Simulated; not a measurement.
An inverse problem

Cell vectors (Å):

```
0.0000 2.7195 2.7195
2.7195 0.0000 2.7195
2.7195 2.7195 0.0000
```

```
atom       a       b       c
   X  0.0000  0.0000  0.0000
   F  0.2500  0.2500  0.2500
   F  0.7500  0.7500  0.7500
```

Method: r²SCAN, all-electron LAPW, scalar-relativistic. k mesh 8×8×8, fine mesh 10×10×10, fixed occupations, lines of 0.25 eV.

Independent-particle optical response of a crystal from Kohn-Sham bands on the fine mesh, no local fields or excitons; Cartesian axes as in the cell vectors.

```
Fine mesh              : 10, 10, 10
Line width             : 0.25 eV
Further gaussian width : 0.3 eV
```

```
photon energy (eV)  dielectric imag xx
               0.8                   0
               1.6                   0
               2.4                   0
               3.2                   0
                 4                   0
               4.8                   0
               5.6                   0
               6.4                   0
               7.2                   0
                 8                0.04
               8.8                0.34
               9.6                 0.6
              10.4                2.04
              11.2                4.26
                12                3.17
              12.8                 2.3
              13.6                1.35
              14.4                0.39
              15.2                0.18
                16                0.43
              16.8                0.63
              17.6                0.59
              18.4                0.56
              19.2                0.55
                20                0.59
              20.8                0.56
              21.6                0.55
              22.4                0.62
              23.2                1.08
                24                1.82
              24.8                0.92
```

All X atoms are one element. Which one was computed?

Ca; the crystal is CaF$_{2}$ (Fm-3m, a database entry that needn't be its stable phase).

Limits of these numbers: semilocal gaps are low, and what follows the gap (onsets, screening, light masses) shifts with it; spectra summed at the mesh points alone.

Timing: the r2SCAN band structure behind this (3 atoms in its input) needed 25 s (wall time) on 2 threads of Arm Neoverse V2, with a peak memory of 0.37 GiB. Launch command: `dft run input.yaml --threads 2 --pin off --max-ram 6144MiB --backend cpu --events-out ev --progress --plain --runs-dir out`. The host was shared, so the time is rough. The program was a development build.
